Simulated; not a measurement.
**Stress against strain in Ru**

```xyz
2
Lattice="2.7058 0.0000 0.0000 -1.3529 2.3433 0.0000 0.0000 0.0000 4.2819" Properties=species:S:1:pos:R:3 pbc="T T T"
Ru    0.0000    1.5622    1.0705
Ru    1.3529    0.7811    3.2114
```

Atoms are numbered in the order listed.

The cell comes from COD entry 9017842, which wasn't checked; take it as a given geometry.

Computed with DFT, PBEsol, all-electron LAPW, scalar-relativistic.

The runs use a Γ-centred 14×14×8 k mesh, Fermi–Dirac smearing of 0.03 eV, basis error target 0.5 meV/atom, no spin polarisation.

The strain is applied along the Cartesian axes of the cell as listed (γ is the engineering shear, twice εxy = εyz = εzx). Fractional coordinates are held (clamped ions).

σ is the change of stress from the unstrained cell, whose pressure is -6.27 GPa (positive in compression); in σ tension is positive, so slopes are stress–strain coefficients at that pressure. In a metal the k mesh adds noise.

Only quantities that a quadratic follows smoothly over the whole series are listed; rougher ones are left out.

| γ | σxy (GPa) | σyz (GPa) |
| --- | --- | --- |
| -0.0300 | -6.11 | -5.96 |
| -0.0200 | -4.01 | -3.97 |
| -0.0100 | -1.97 | -1.98 |
| 0.0000 | 0.00 | 0.00 |
| 0.0200 | 3.84 | 3.81 |
| 0.0300 | 5.77 | 5.63 |

Question: Fit the series and read off the stiffness at zero strain.

Answer: Least-squares fits y = p0 + p1 x + p2 x² to the rows give σxy (GPa): p1 = 197, p2 = -200; σyz (GPa): p1 = 194, p2 = -170.

Question: One run, at γ = 0.0100, is withheld. Predict its row.

Answer: The fits give 1.96, 1.91; the run gave 1.92, 1.94.

Time and hardware: 7 timed runs behind this (inputs of 2 atoms) needed 41 s to 3.3 min of wall time each (median 2.6 min), on one thread of Intel Xeon 6975P-C (Granite Rapids) or Intel Xeon Platinum 8488C (Sapphire Rapids). Launch command: `dft run input.yaml --threads 1 --pin off --max-ram 3072MiB --backend cpu --events-out ev --progress --plain --runs-dir out`. The hosts were shared with other jobs. The program was a development build.
